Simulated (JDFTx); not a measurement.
# BeCo (Pm-3m) in JDFTx: reference runs

Reference runs on BeCo: the cell as given and a disturbed copy.

All numbers are computed with JDFTx 1.7.0 (patched build); they aren't measurements. Logs are shortened: lines on timing, memory, paths and dates and some standing lists are left out, and cuts for length are marked. The log counts tension as positive stress, the text compression.

## Step 1: Starting point

It takes space group Pm-3m (No. 221, cubic). Conventional cell: a = 2.606 Å, b = 2.606 Å, c = 2.606 Å, α = 90.00°, β = 90.00°, γ = 90.00°. Co (site symmetry m-3m) is surrounded by 8 Be at 2.26 Å. Be (site symmetry m-3m) has 8 Co at 2.26 Å as nearest neighbours.

## Step 2: Single point, PBE, collinear spin, ferromagnetic start

The input, BeCo.in:

```
lattice \
    4.9246262808     0.0000000000     0.0000000000 \
    0.0000000000     4.9246262808     0.0000000000 \
    0.0000000000     0.0000000000     4.9246262808
coords-type Lattice
ion Co     0.5000000000     0.5000000000     0.5000000000 1
ion Be     0.0000000000     0.0000000000     0.0000000000 1

ion-species pseudo/Co.upf
ion-species pseudo/Be.upf
elec-cutoff 48 384
elec-ex-corr gga-PBE
kpoint-folding 10 10 10
elec-smearing Fermi 0.0018374661
elec-n-bands 18
spintype z-spin
initial-magnetic-moments Co 2
elec-initial-magnetization 2 no
electronic-SCF nIterations 100 energyDiffThreshold 1e-09
electronic-minimize nIterations 30 energyDiffThreshold 1e-7
converge-empty-states yes
forces-output-coords Cartesian

dump-name run.$VAR
dump End Ecomponents EigStats BandEigs Kpoints Forces Stress ElecDensity Dtot
```

Potentials or basis: PseudoDojo-SR-PBE-0.5-standard with smoothed tails.

Launch:

```sh
$ jdftx -c 1 -i BeCo.in -o BeCo.out
```

Log:

```text
*************** JDFTx 1.7.0 (patched build) ***************

Input parsed successfully to the following command list (including defaults):
[... the input with its defaults ...]

---------- Setting up symmetries ----------

Found 48 point-group symmetries of the bravais lattice
Found 48 space-group symmetries with basis
Applied RMS atom displacement 0 bohrs to make symmetries exact.

---------- Initializing the Grid ----------
R =
[      4.92463            0            0  ]
[            0      4.92463            0  ]
[            0            0      4.92463  ]
unit cell volume = 119.432
G =
[    1.27587          0          0  ]
[          0    1.27587          0  ]
[          0          0    1.27587  ]
Minimum fftbox size, Smin = [  44  44  44  ]
Chosen fftbox size, S = [  48  48  48  ]

---------- Initializing tighter grid for wavefunction operations ----------
R =
[      4.92463            0            0  ]
[            0      4.92463            0  ]
[            0            0      4.92463  ]
unit cell volume = 119.432
G =
[    1.27587          0          0  ]
[          0    1.27587          0  ]
[          0          0    1.27587  ]
Minimum fftbox size, Smin = [  32  32  32  ]
Chosen fftbox size, S = [  32  32  32  ]

---------- Exchange Correlation functional ----------
Initalized PBE GGA exchange.
Initalized PBE GGA correlation.

---------- Setting up pseudopotentials ----------
Width of ionic core gaussian charges (only for fluid interactions / plotting) set to 0

Reading pseudopotential file 'pseudo/Co.upf':
  'Co' pseudopotential, 'PBE' functional
  Generated using ONCVPSP code by D. R. Hamann
  17 valence electrons, 4 orbitals, 6 projectors, 1001 radial grid points, with lMax = 2
    3S    l: 0   occupation:  2.0   eigenvalue: -3.763303
    3P    l: 1   occupation:  6.0   eigenvalue: -2.412101
    3D    l: 2   occupation:  7.0   eigenvalue: -0.301498
    4S    l: 0   occupation:  2.0   eigenvalue: -0.201022
  Core radius for overlap checks: 1.60 bohrs.

Reading pseudopotential file 'pseudo/Be.upf':
  'Be' pseudopotential, 'PBE' functional
  Generated using ONCVPSP code by D. R. Hamann
  4 valence electrons, 2 orbitals, 4 projectors, 1001 radial grid points, with lMax = 1
    1S    l: 0   occupation:  2.0   eigenvalue: -3.903257
    2S    l: 0   occupation:  2.0   eigenvalue: -0.206153
  Core radius for overlap checks: 1.30 bohrs.

Initialized 2 species with 2 total atoms.

Folded 1 k-points by 10x10x10 to 1000 k-points.

---------- Setting up k-points, bands, fillings ----------
Reduced to 56 k-points under symmetry.
Computing the number of bands and number of electrons
Calculating initial fillings.
nElectrons:  21.000000   nBands: 18   nStates: 112

----- Setting up reduced wavefunction bases (one per k-point) -----
average nbasis = 1897.097 , ideal nbasis = 1897.037

---------- Setting up ewald sum ----------
Optimum gaussian width for ewald sums = 1.750297 bohr.
Real space sum over 1331 unit cells with max indices [  5  5  5  ]
Reciprocal space sum over 2197 terms with max indices [  6  6  6  ]

---------- Allocating electronic variables ----------
Initializing wave functions:  linear combination of atomic orbitals
Note: number of bands (18) exceeds available atomic orbitals (12)
Co (M=2) pseudo-atom majority spin occupations:   s ( 1 0.5 )  p ( 3 )  d ( 5 )
Co (M=2) pseudo-atom minority spin occupations:   s ( 1 0 )  p ( 3 )  d ( 3.5 )
Be pseudo-atom occupations:   s ( 2 2 )
	FillingsUpdate:  mu: +1.298545695  nElectrons: 21.000000  magneticMoment: [ Abs: 0.08177  Tot: +0.08169 ]
LCAOMinimize: Iter:   0  F: -152.8701132266240279  |grad|_K:  7.850e-03  alpha:  1.000e+00
	FillingsUpdate:  mu: +1.287665306  nElectrons: 21.000000  magneticMoment: [ Abs: 0.07752  Tot: +0.07752 ]
LCAOMinimize: Iter:   1  F: -153.1384472324052126  |grad|_K:  8.320e-03  alpha:  1.066e-01  linmin: -1.285e-01  cgtest:  8.297e-01
LCAOMinimize: 	Wrong curvature in test step, increasing alphaT to 3.197915e-01.
[... 29 lines of inner loops ...]
LCAOMinimize: Iter:  12  F: -156.3834140063600842  |grad|_K:  7.032e-07  alpha:  1.103e+00  linmin:  1.252e-04  cgtest:  1.166e-01
	FillingsUpdate:  mu: +0.586800802  nElectrons: 21.000000  magneticMoment: [ Abs: 0.54580  Tot: +0.45682 ]
LCAOMinimize: Iter:  13  F: -156.3834140087859623  |grad|_K:  3.457e-07  alpha:  2.705e-01  linmin: -2.341e-05  cgtest:  5.664e-04
LCAOMinimize: Converged (|Delta F|<1.000000e-06 for 2 iters).

-------- Electronic minimization -----------
Will mix electronic density at each iteration.
	FillingsUpdate:  mu: +0.586800802  nElectrons: 21.000000  magneticMoment: [ Abs: 0.54580  Tot: +0.45682 ]
	FillingsUpdate:  mu: +0.581585497  nElectrons: 21.000000  magneticMoment: [ Abs: 0.54580  Tot: +0.45682 ]
SCF: Cycle:  0   F: -156.419855762080459   dF: -3.644e-02   |Residual|: 1.674e-01   |deigs|: 2.927e-01
	FillingsUpdate:  mu: +0.518447855  nElectrons: 21.000000  magneticMoment: [ Abs: 0.57723  Tot: +0.49722 ]
SCF: Cycle:  1   F: -156.400553744211123   dF: +1.930e-02   |Residual|: 2.267e-01   |deigs|: 5.519e-02
	FillingsUpdate:  mu: +0.551912071  nElectrons: 21.000000  magneticMoment: [ Abs: 0.54928  Tot: +0.45910 ]
SCF: Cycle:  2   F: -156.465648710867043   dF: -6.509e-02   |Residual|: 2.525e-02   |deigs|: 2.936e-02
	FillingsUpdate:  mu: +0.553221413  nElectrons: 21.000000  magneticMoment: [ Abs: 0.55738  Tot: +0.48708 ]
SCF: Cycle:  3   F: -156.465819392203770   dF: -1.707e-04   |Residual|: 7.036e-03   |deigs|: 5.512e-03
	FillingsUpdate:  mu: +0.553290012  nElectrons: 21.000000  magneticMoment: [ Abs: 0.56286  Tot: +0.48673 ]
SCF: Cycle:  4   F: -156.465823081708123   dF: -3.690e-06   |Residual|: 3.199e-03   |deigs|: 8.597e-04
	FillingsUpdate:  mu: +0.553347448  nElectrons: 21.000000  magneticMoment: [ Abs: 0.56330  Tot: +0.48162 ]
SCF: Cycle:  5   F: -156.465823758784722   dF: -6.771e-07   |Residual|: 1.205e-03   |deigs|: 1.466e-04
	FillingsUpdate:  mu: +0.553275308  nElectrons: 21.000000  magneticMoment: [ Abs: 0.56305  Tot: +0.48232 ]
SCF: Cycle:  6   F: -156.465824646319788   dF: -8.875e-07   |Residual|: 5.208e-04   |deigs|: 9.757e-05
	FillingsUpdate:  mu: +0.553240303  nElectrons: 21.000000  magneticMoment: [ Abs: 0.56294  Tot: +0.48282 ]
SCF: Cycle:  7   F: -156.465824813173725   dF: -1.669e-07   |Residual|: 2.334e-04   |deigs|: 3.581e-05
	FillingsUpdate:  mu: +0.553211900  nElectrons: 21.000000  magneticMoment: [ Abs: 0.56280  Tot: +0.48306 ]
SCF: Cycle:  8   F: -156.465824842586358   dF: -2.941e-08   |Residual|: 4.549e-05   |deigs|: 2.377e-05
	FillingsUpdate:  mu: +0.553215744  nElectrons: 21.000000  magneticMoment: [ Abs: 0.56280  Tot: +0.48298 ]
SCF: Cycle:  9   F: -156.465824845980308   dF: -3.394e-09   |Residual|: 1.753e-05   |deigs|: 4.802e-06
	FillingsUpdate:  mu: +0.553217455  nElectrons: 21.000000  magneticMoment: [ Abs: 0.56280  Tot: +0.48294 ]
SCF: Cycle: 10   F: -156.465824846751701   dF: -7.714e-10   |Residual|: 4.309e-06   |deigs|: 3.392e-06
	FillingsUpdate:  mu: +0.553217567  nElectrons: 21.000000  magneticMoment: [ Abs: 0.56279  Tot: +0.48292 ]
SCF: Cycle: 11   F: -156.465824846851291   dF: -9.959e-11   |Residual|: 1.635e-06   |deigs|: 2.603e-06
SCF: Converged (|Delta E|<1.000000e-09 for 2 iters).

Setting wave functions to eigenvectors of Hamiltonian
Converging empty states (this may take a while): |deigs|: 9.268e-05

# Stress tensor in Cartesian coordinates [Eh/a0^3]:
[  7.64225e-05            0            0  ]
[            0  7.64225e-05            0  ]
[            0            0  7.64225e-05  ]

# Ionic positions in lattice coordinates:
ion Co   0.500000000000000   0.500000000000000   0.500000000000000 1
ion Be   0.000000000000000   0.000000000000000   0.000000000000000 1

# Forces in Cartesian coordinates:
force Co  -0.000000000000000  -0.000000000000000  -0.000000000000000 1
force Be   0.000000000000000  -0.000000000000000   0.000000000000000 1

# Energy components:
   Eewald =      -98.9353270282173582
       EH =       45.4667647857068147
     Eloc =     -131.8577893691071665
      Enl =      -27.6905001632438150
      Exc =      -30.5018122287246278
 Exc_core =       10.5472807747690069
       KE =       76.5060882580911112
-------------------------------------
     Etot =     -156.4652949707260632
       TS =        0.0005298761252281
-------------------------------------
        F =     -156.4658248468512909

IonicMinimize: Iter:   0  F: -156.465824846851291  |grad|_K:  3.885e-43
IonicMinimize: Converged (|grad|_K<1.000000e-04).

#--- Lowdin population analysis ---
# oxidation-state Co -0.194
# magnetic-moments Co +0.515
# oxidation-state Be +0.943
# magnetic-moments Be -0.006

Dumping 'run.eigStats' ...
	eMin: -3.076184 at state 56 ( [ +0.000000 +0.000000 +0.000000 ] spin -1 )
	HOMO: +0.552956 at state 88 ( [ +0.100000 +0.300000 +0.500000 ] spin -1 )
	mu  : +0.553218
	LUMO: +0.553535 at state 77 ( [ +0.100000 +0.100000 +0.100000 ] spin -1 )
	eMax: +1.626429 at state 56 ( [ +0.000000 +0.000000 +0.000000 ] spin -1 )
	HOMO-LUMO gap: +0.000579
	Optical gap  : +0.004158 at state 62 ( [ +0.000000 +0.100000 +0.100000 ] spin -1 )
Done!
```

Wall time 3 min (1 thread of Intel Xeon Platinum 8259CL at 2.50GHz (Skylake/Cascade Lake), shared host); peak memory 0.19 GiB.

Results:

| Item | Value |
| --- | --- |
| Free energy | -4257.6520 eV |
| Pressure | -2.2 GPa |
| Band gap on the k mesh | none (metal or under the smearing width) |
| Net moment | 0.48 μB per cell |
| Absolute moment | 0.56 μB per cell |
| Site moments | Co +0.52; Be -0.01 μB |

Levels at points of the mesh, in eV from the Fermi level:
Spin up:
```tsv
k point	band 8	band 9	band 10	band 11	band 12	band 13	band 14
(0.00, 0.00, 0.00)	-2.88	-0.36	-0.36	-0.36	7.61	7.61	7.61
(0.00, 0.00, 0.50)	-2.40	-1.52	-1.52	-0.26	1.11	12.34	12.34
(0.00, 0.50, 0.50)	-1.34	-1.34	-1.08	-1.08	0.33	6.20	6.91
(0.50, 0.50, 0.50)	-4.02	0.37	0.37	6.58	6.58	6.58	7.09
```
Spin down:
| k point | band 7 | band 8 | band 9 | band 10 | band 11 | band 12 | band 13 | band 14 |
| --- | --- | --- | --- | --- | --- | --- | --- | --- |
| (0.00, 0.00, 0.00) | -2.49 | -2.49 | 0.24 | 0.24 | 0.24 | 7.58 | 7.58 | 7.58 |
| (0.00, 0.00, 0.50) | -4.22 | -1.99 | -1.00 | -1.00 | 0.35 | 1.55 | 12.37 | 12.37 |
| (0.00, 0.50, 0.50) | -2.14 | -1.37 | -1.37 | -0.51 | -0.51 | 0.84 | 6.42 | 7.16 |
| (0.50, 0.50, 0.50) | -3.71 | -3.71 | 0.88 | 0.88 | 6.62 | 6.62 | 6.62 | 7.33 |

(Continued in part 2 of 2.)
